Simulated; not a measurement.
One structure, 3 elements: V3Sb, Nb3Sb, Ta3Sb

Plane-wave DFT with scalar-relativistic PAW potentials, cutoff 420 eV, Γ-centred meshes chosen by cell and gap, Gaussian smearing with energies taken to zero width. Every cell was relaxed (cell and atoms) in a run of its own, within the symmetry of its start. Functional: PBE.

All members share space group Pm-3n and the same sites; only the element on one set of sites changes (V, Nb, Ta). Members needn't be the stable form of their composition. Energies over the elements, where given, are against the elements' standard states in the same functional (H₂, N₂, O₂ and halogens uncorrected, Hg as a solid). The first member:

Space group Pm-3n (No. 223). a = 4.931 Å, b = 4.931 Å, c = 4.931 Å, α = 90.00°, β = 90.00°, γ = 90.00°
```tsv
atom	site	symmetry	x	y	z
V	6c	-4m.2	0.2500	0.0000	0.5000
Sb	2a	m-3.	0.0000	0.0000	0.0000
```

```tsv
compound	V (Å³/atom)	a (Å)	energy over elements (eV/atom)
V3Sb	14.99	4.931	-0.212
Ta3Sb	18.59	5.298	-0.096
```

Task: Predict the member with Nb.

Result: V (Å³/atom) 18.56, a (Å) 5.295, energy over elements (eV/atom) -0.288. Interpolating linearly in period between V and Ta would give 16.79 Å³/atom (9.5 % too small), with -0.154 eV/atom over the elements. Over the whole series the volume grows at each step down the group; all are metallic on the mesh; binding against the elements is strongest for Nb. Ta is hardly larger than Nb here (18.59 against 18.56 Å³/atom), as one expects from the lanthanide contraction and relativistic shrinking of 6s.

Spin-orbit coupling is left out, which matters for the bands of heavy elements.

Run times: 7 timed runs behind this took 4.7 s to 1.8 min of wall time each (median 18 s), on one thread of Arm Neoverse V1 or Arm Neoverse V2 (where recorded). Launch command of the longest: `dft run input.yaml --threads 1 --pin off --max-ram 2560MiB --backend cpu --events-out ev --progress --plain --runs-dir out`. Some hosts were shared with other jobs. The program was a development build.
